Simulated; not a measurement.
MgO2H2 (started from an entry of an open crystallographic database) with hydrogen sites as listed at its r2SCAN+rVV10 geometry, run at 4 levels of theory. Spin-unpolarised throughout; all numbers are computed.

The LDA input:
```yaml
crystal:
  lattice:
    - [3.1337094863, 0.0, 0.0]
    - [-1.5668547432, 2.7138720232, 0.0]
    - [0.0, 0.0, 4.612510072]
  atoms:
    - { symbol: Mg, position: [0.0, 0.0, 0.0] }
    - { symbol: H, position: [0.3333333333, 0.6666666667, 0.4332629185] }
    - { symbol: H, position: [0.6666666667, 0.3333333333, 0.5667370815] }
    - { symbol: O, position: [0.3333333333, 0.6666666667, 0.2248826237] }
    - { symbol: O, position: [0.6666666667, 0.3333333333, 0.7751173763] }
kpoints:
  mp_grid: { grid: [12, 12, 6] }
  band_path:
    path:
      - [0.0, 0.0, 0.0]
      - [0.5, 0.0, 0.0]
      - [0.3333333333, 0.3333333333, 0.0]
      - [0.0, 0.0, 0.5]
      - [0.5, 0.0, 0.5]
      - [0.3333333333, 0.3333333333, 0.5]
    npoints: 1
hamiltonian:
  xc: lda
scf:
  occupations: { method: fixed }
  n_extra_bands: 5
output:
  forces: true
  stress: true
  eigenvalues: true
```

Main results, then, where recorded, the levels near the gap in eV from the Fermi energy (columns number the bands from 0), one row a point of the path (Γ, M, K, A, L, H):
```
Crystal: 5 atoms, lattice volume = 39.227 Å³
Symmetry: 12 space group operations
Space group: P-3m1 (ITA 164)
```
```
Basis set: ecut = 420 eV, 759 PW (Γ)
k-points: 100 of 864
SCF 1 converged in 7 iterations: F = -3047.304405 eV  dr2 = 3.79e-9
Free energy (F): -3047.304405 eV
Fermi energy:    3.258575 eV
--- Forces (eV/Å), atoms counted from 1 ---
  atom   1  Mg      0.00000      0.00000      0.00000
  atom   2  H       0.00000      0.00000      0.71385
  atom   3  H       0.00000      0.00000    -0.71385
  atom   4  O       0.00000      0.00000    -0.76432
  atom   5  O       0.00000      0.00000      0.76432
--- Stress (GPa, compression-positive) ---
       -3.224722       0.000000       0.000000
        0.000000      -3.224722       0.000000
        0.000000       0.000000       1.981822
  P = ⅓ Tr σ = -1.4892 GPa (-14.892 kbar)
```
```tsv
band_9	band_10	band_11	band_12	band_13	band_14
-0.745	0.000	0.000	4.345	8.140	12.697
-2.202	-1.370	-0.260	8.377	9.417	9.750
-2.098	-2.098	-1.030	9.566	9.566	9.891
-0.568	-0.187	-0.187	6.023	8.376	11.929
-1.898	-1.000	-0.694	8.639	8.647	11.616
-1.865	-1.313	-1.313	9.673	9.673	10.274
```

With LDA the gap is 4.34 eV and direct, at Γ.

Problem. In the first input these blocks are replaced (the band path and keys that only write files left aside):
```yaml
hamiltonian:
  xc: r2scan
```
What comes out?

Solution.
```
Basis set: ecut = 500 eV, 989 PW (Γ)
k-points: 100 of 864
SCF 1 converged in 6 iterations: F = -3099.614487 eV  dr2 = 2.30e-8
Free energy (F): -3099.614487 eV
Fermi energy:    3.108295 eV
--- Forces (eV/Å), atoms counted from 1 ---
  atom   1  Mg      0.00000      0.00000      0.00000
  atom   2  H       0.00000      0.00000    -0.06338
  atom   3  H       0.00000      0.00000      0.06338
  atom   4  O       0.00000      0.00000      0.05053
  atom   5  O       0.00000      0.00000    -0.05053
--- Stress (GPa, compression-positive) ---
        0.958191       0.000000       0.000000
        0.000000       0.958191       0.000000
        0.000000       0.000000       0.506964
  P = ⅓ Tr σ = 0.8078 GPa (8.078 kbar)
```
```tsv
band_9	band_10	band_11	band_12	band_13	band_14
-0.750	0.000	0.000	5.321	9.240	14.108
-2.142	-1.356	-0.264	9.429	10.510	10.877
-2.040	-2.040	-1.007	10.629	10.629	10.971
-0.576	-0.184	-0.184	7.104	9.510	13.061
-1.863	-0.994	-0.685	9.683	9.804	12.803
-1.794	-1.312	-1.312	10.766	10.766	11.356
```
The r2SCAN gap is direct at Γ: 5.32 eV. With the atoms held, the mean pressure is +0.81 GPa (compression positive).

HSE06. Against the first input these blocks differ (the band path and keys that only write files left aside):
```yaml
kpoints:
  mp_grid: { grid: [6, 6, 4] }
hamiltonian:
  xc: hse06
```

```
Basis set: ecut = 420 eV, 759 PW (Γ)
k-points: 24 of 144
SCF 1 stopped early in 2 iterations: F = -3094.064050 eV  dr2 = 1.12e-4
Exchange kernel: α = 0.2500, screened, ω = 0.2079 Å⁻¹, Wigner–Seitz truncation, v(0) = 1042.8869 eV·Å³, q-mesh 6×6×4
SCF 2 stopped early in 6 iterations: F = -3094.186004 eV  dr2 = 1.73e-6
hybrid outer 1: dexx = +5.704e-3 eV, tail = 3.95e-5 eV
SCF 3 converged in 4 iterations: F = -3094.186000 eV  dr2 = 4.21e-9
hybrid outer 2: dexx = +2.294e-7 eV, tail = 2.17e-8 eV, Δε = 2.16e-3 eV, ΔF = 2.32e-3 eV/Å
Free energy (F): -3094.186000 eV
Fermi energy:    2.244600 eV
--- Forces (eV/Å), atoms counted from 1 ---
  atom   1  Mg      0.00000      0.00000      0.00000
  atom   2  H       0.00000      0.00000    -0.22991
  atom   3  H       0.00000      0.00000      0.22991
  atom   4  O       0.00000      0.00000      0.16719
  atom   5  O       0.00000      0.00000    -0.16719
--- Stress (GPa, compression-positive) ---
        1.485187       0.000000       0.000000
        0.000000       1.485187       0.000000
        0.000000       0.000000       0.066494
  P = ⅓ Tr σ = 1.0123 GPa (10.123 kbar)
```
```tsv
band_9	band_10	band_11	band_12	band_13	band_14
-0.792	0.000	0.000	6.452	10.284	15.415
-2.257	-1.441	-0.280	10.650	11.654	12.025
-2.144	-2.144	-1.072	11.883	11.883	12.128
-0.605	-0.200	-0.200	8.274	10.577	14.329
-1.936	-1.059	-0.725	10.860	11.015	13.964
-1.887	-1.361	-1.361	12.039	12.039	12.539
```

The HSE06 gap is direct at Γ: 6.45 eV. With the atoms held, the mean pressure is +1.0 GPa (compression positive). (The program warns that its thresholds are loose for a hybrid's stress.)

DDH-PBE0. Against the first input these blocks differ (the band path and keys that only write files left aside):
```yaml
crystal:
  host: atoms
kpoints:
  mp_grid: { grid: [6, 6, 4] }
hamiltonian:
  xc:
    exchange: pbe
    correlation: pbe
    exx: { coeff: inverse_dielectric }
```

```
ε∞ on k-mesh 6×6×4 of a primitive cell: xx 2.6606, yy 2.6606, zz 2.6348; 3/Tr ε∞, of that cell with its empty space = 0.37707369211159925
Basis set: ecut = 420 eV, 759 PW (Γ)
k-points: 24 of 144
SCF 1 stopped early in 2 iterations: F = -3094.063843 eV  dr2 = 1.22e-4
Exchange kernel: α = 0.3771, full range, Wigner–Seitz truncation, v(0) = 10922.2182 eV·Å³, q-mesh 6×6×4
SCF 2 stopped early in 6 iterations: F = -3094.824298 eV  dr2 = 5.59e-6
hybrid outer 1: dexx = +2.352e-2 eV, tail = 2.67e-4 eV
SCF 3 converged in 5 iterations: F = -3094.824516 eV  dr2 = 4.61e-10
hybrid outer 2: dexx = +3.450e-6 eV, tail = 2.19e-7 eV, Δε = 6.16e-3 eV, ΔF = 6.17e-3 eV/Å
SCF 4 converged in 2 iterations: F = -3094.824516 eV  dr2 = 5.84e-10
hybrid outer 3: dexx = +2.387e-9 eV, tail = 1.56e-9 eV, Δε = 8.85e-5 eV, ΔF = 2.04e-4 eV/Å
Free energy (F): -3094.824516 eV
Fermi energy:    0.925272 eV
--- Forces (eV/Å), atoms counted from 1 ---
  atom   1  Mg      0.00000      0.00000      0.00000
  atom   2  H       0.00000      0.00000    -0.49723
  atom   3  H       0.00000      0.00000      0.49723
  atom   4  O       0.00000      0.00000      0.36820
  atom   5  O       0.00000      0.00000    -0.36820
--- Stress (GPa, compression-positive) ---
       -0.166444       0.000000       0.000000
        0.000000      -0.166444       0.000000
        0.000000       0.000000      -3.229229
  P = ⅓ Tr σ = -1.1874 GPa (-11.874 kbar)
```
```tsv
band_9	band_10	band_11	band_12	band_13	band_14
-0.831	0.000	0.000	8.541	12.385	17.851
-2.344	-1.507	-0.299	12.865	13.726	14.233
-2.225	-2.225	-1.122	14.133	14.133	14.200
-0.634	-0.214	-0.214	10.404	12.743	16.623
-1.991	-1.110	-0.762	12.971	13.260	16.187
-1.962	-1.403	-1.403	14.308	14.308	14.637
```

DDH-PBE0 gives a direct gap of 8.54 eV at Γ. With the atoms held, the mean pressure is -1.2 GPa (compression positive). (The program warns that its thresholds are loose for a hybrid's stress.)

The hybrids run on coarser meshes, which limits their stresses and small splittings of levels.

Totals of different functionals can't be compared.

The meshes of the hybrids are coarse, so their gaps aren't converged to the digits shown.
